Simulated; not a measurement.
**FeSi2 (Linzhiite) under changes of volume**

One of the cells (12.560 Å³/atom); the others are scaled copies at fixed shape and fractional positions:

```
Fe Si
1.0
     2.70178    0.00000    0.00000
     0.00000    2.70178    0.00000
     0.00000    0.00000    5.16196
Fe Si
1 2
Direct
  0.00000 0.00000 0.00000
  0.50000 0.50000 0.73000
  0.50000 0.50000 0.27000
```

| Property | Result |
| --- | --- |
| Program | unnamed code |
| Functional | PBE |
| Potentials or basis | built-in PAW |
| Cutoff | 420 eV (not typed: the program's choice for these potentials) |
| k mesh | 10 × 10 × 5 |
| Occupations | fermi-dirac, width 0.05 eV |
| Spin | collinear spin, ferromagnetic start |
| Starting moments | [3.0, 0.0, 0.0] μB |

```csv
volume (Å³/atom),energy over the lowest point (meV/atom),pressure (GPa),largest force (eV/Å)
12.068,?,?,?
12.314,2.61,3.6,0.462
12.560,0.00,-0.2,0.360
12.806,3.05,-3.7,0.264
13.053,11.05,-6.7,0.175
```

Q: What does the run at 12.068 Å³/atom give?

A: Energy over the lowest point 11.52 meV/atom; pressure 8.0 GPa; largest force 0.570 eV/Å.

Worked out: A Birch-Murnaghan fit of order 2 (a polynomial in V^(-2/3)) to the other rows has its minimum at 12.55 Å³/atom with B0 = V·E''(V) = 185 GPa at fixed shape and positions, which overstates the stiffness. It gives 11.28 meV/atom at 12.068 Å³/atom, against the run's 11.52, and -dE/dV = 7.8 GPa, against 8.0.

Energies are extrapolated to zero smearing.

Caveats: the starting moments weren't kept.

Timing: 5 timed runs behind this (PBE single point; inputs of 3 atoms) took 5 to 6 s of wall time each (median 5.8 s), on 2 threads of Arm Neoverse V1. Launch command: `dft run input.yaml --threads 2 --pin off --max-ram 5120MiB --backend cpu --events-out ev --progress --plain --runs-dir out`. The hosts were shared with other jobs. The program was a development build.
